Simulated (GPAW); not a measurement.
Input of a GPAW 26.7.0 run:

The input run.py:

```python
from ase.dft.bandgap import bandgap
from ase.io import read, write
from gpaw import GPAW, PW
from gpaw.response.df import DielectricFunction

atoms = read('HfPbO3.xyz')

calc = GPAW(mode=PW(550),
            xc='PBE',
            kpts={'size': (5, 5, 5), 'gamma': True},
            occupations={'name': 'fermi-dirac', 'width': 0.001},
            nbands=38,
            convergence={'density': 1e-06},
            maxiter=150,
            txt='gpaw.txt')
atoms.calc = calc
energy = atoms.get_potential_energy()
calc.write('gs.gpw')
write('result.traj', atoms)
print(f'Energy: {energy:.6f} eV')
print('Fermi level:', round(calc.get_fermi_level(), 4), 'eV')
print(f'Gap: {bandgap(calc)[0]:.4f} eV, direct: {bandgap(calc, direct=True)[0]:.4f} eV')

dense = calc.fixed_density(kpts={'size': (9, 9, 9), 'gamma': True},
                           nbands=68, convergence={'bands': 62, 'eigenstates': 1e-7},
                           update_fermi_level=True, txt='dense.txt')
dense.write('dense.gpw', mode='all')

df = DielectricFunction('dense.gpw', frequencies={'type': 'nonlinear', 'domega0': 0.05, 'omega2': 10},
                        eta=0.1, ecut=50, nbands=62, eshift=1.5, intraband=False, txt='df.txt')
for direction in ['x']:
    df.get_dielectric_function(xc='RPA', direction=direction, filename=f'df_{direction}.csv')
    e0, e = df.get_macroscopic_dielectric_constant(xc='RPA', direction=direction)
    print(f'{direction}: static eps {e0:.4f} without, {e:.4f} with local fields')
```

Contents of HfPbO3.xyz:

```xyz
5
Lattice="4.1554810000 0.0000000000 0.0000000000 0.0000000000 4.1554810000 0.0000000000 0.0000000000 0.0000000000 4.1554810000" Properties=species:S:1:pos:R:3 pbc="T T T"
Pb     0.0000000000      0.0000000000      0.0000000000
Hf     2.0777405000      2.0777405000      2.0777405000
O      2.0777405000      2.0777405000      0.0000000000
O      2.0777405000      0.0000000000      2.0777405000
O      0.0000000000      2.0777405000      2.0777405000
```

Potentials or basis: GPAW PAW data sets (gpaw-data 1.2.1), pw.

Command:

```bash
$ OMP_NUM_THREADS=1 python run.py
```

Estimate the band gap on the k mesh.

2.91 eV, indirect (least direct gap 3.10 eV).

Dielectric function (mean over the directions given):
```csv
energy (eV),real part,imaginary part
0.25,5.17,0.00
0.88,5.23,0.01
1.54,5.37,0.03
2.18,5.60,0.05
2.79,5.96,0.07
3.43,6.60,0.14
4.16,8.13,0.92
4.79,8.57,2.55
5.38,11.76,6.14
6.07,4.86,7.00
6.63,4.29,7.93
7.29,3.38,7.27
8.07,-0.03,6.25
8.71,-1.27,6.07
9.27,-2.48,4.07
9.96,-0.64,1.40
10.57,0.57,1.81
11.20,1.74,2.26
11.96,0.85,2.41
12.53,-0.08,3.35
13.24,0.23,1.87
13.85,0.72,2.02
14.48,0.21,3.54
15.13,-0.51,2.22
15.94,-0.59,1.13
16.64,-0.11,1.07
17.36,0.01,0.88
18.12,0.17,0.96
18.90,0.23,0.59
19.87,0.70,0.61
```

Caveat: the long-wavelength limit can be off by several per cent where d states take part; independent-particle spectra lack excitons; spin-orbit coupling is left out, which as a rule narrows the gap of such compounds by several tenths of an eV; an odd mesh through Γ misses points on the zone boundary, where band edges often lie. PBE gaps usually lie below the measured ones, often by a third to a half.

The GPAW run behind this (5 atoms in its input) took 2.4 min of wall time on one thread of Arm Neoverse V2. The host was shared with other jobs, which can slow a run.
